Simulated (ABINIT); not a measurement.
Crystal: TiSe2.

```
CELL_PARAMETERS angstrom
3.53600 0.00000 0.00000
-1.76800 3.06227 0.00000
0.00000 0.00000 6.00400
ATOMIC_POSITIONS crystal
Se 0.66667 0.33333 0.74480
Se 0.33333 0.66667 0.25520
Ti 0.00000 0.00000 0.00000
```

| Property | Result |
| --- | --- |
| Program | ABINIT 10.8.3 (patched build) |
| Task | relaxation of cell and atoms |
| Functional | PBEsol |
| Potentials or basis | PseudoDojo NC SR PBEsol v0.4.1 standard |
| Cutoff | 1170 eV |
| k mesh | 7 × 7 × 4 |
| Occupations | fermi-dirac, width 0.05 eV |
| Spin | no spin polarisation |

At the start: pressure -2.4 GPa; volume 21.67 Å³/atom.

Question: Where does the relaxation end?

Answer: Over 11 steps the energy falls by 7.3 meV/atom and the volume is 20.63 Å³/atom (-4.8 %); space group P-3m1 (No. 164, to 0.05 Å).

The path:
| step | energy change (eV) | largest force (eV/Å) | pressure (GPa) | volume (Å³) |
| --- | --- | --- | --- | --- |
| 1 | 0.0000 | 0.0887 | -2.39 | 65.01 |
| 2 | -0.0069 | 0.0149 | -1.77 | 64.54 |
| 3 | -0.0163 | 0.1864 | 0.12 | 63.13 |
| 4 | -0.0173 | 0.1702 | 0.14 | 63.05 |
| 5 | -0.0202 | 0.0287 | -0.06 | 62.71 |
| 6 | -0.0203 | 0.0283 | -0.07 | 62.72 |
| 7 | -0.0212 | 0.0160 | -0.23 | 62.53 |
| 8 | -0.0217 | 0.0056 | -0.19 | 62.22 |
| 9 | -0.0218 | 0.0009 | -0.06 | 61.95 |
| 10 | -0.0219 | 0.0006 | -0.01 | 61.90 |
| 11 | -0.0219 | 0.0000 | 0.00 | 61.90 |

Final structure:
```
Se Ti
1.0
     3.47511    0.00000    0.00000
    -1.73755    3.00953    0.00000
     0.00000    0.00000    5.91913
Se Ti
2 1
Direct
  0.66667 0.33333 0.73919
  0.33333 0.66667 0.26081
  0.00000 0.00000 0.00000
```

Caveat: this functional lacks dispersion, which binds the layers, so the pressure and a relaxed spacing across them are unreliable.

Time and hardware: the PBEsol cell relaxation behind this (3 atoms in its input) took 11 min of wall time on 4 MPI ranks of Arm Neoverse V1. Launch command: `mpirun --bind-to none -np 4 abinit run.abi > log 2>&1`. The host was shared, so the time is rough.
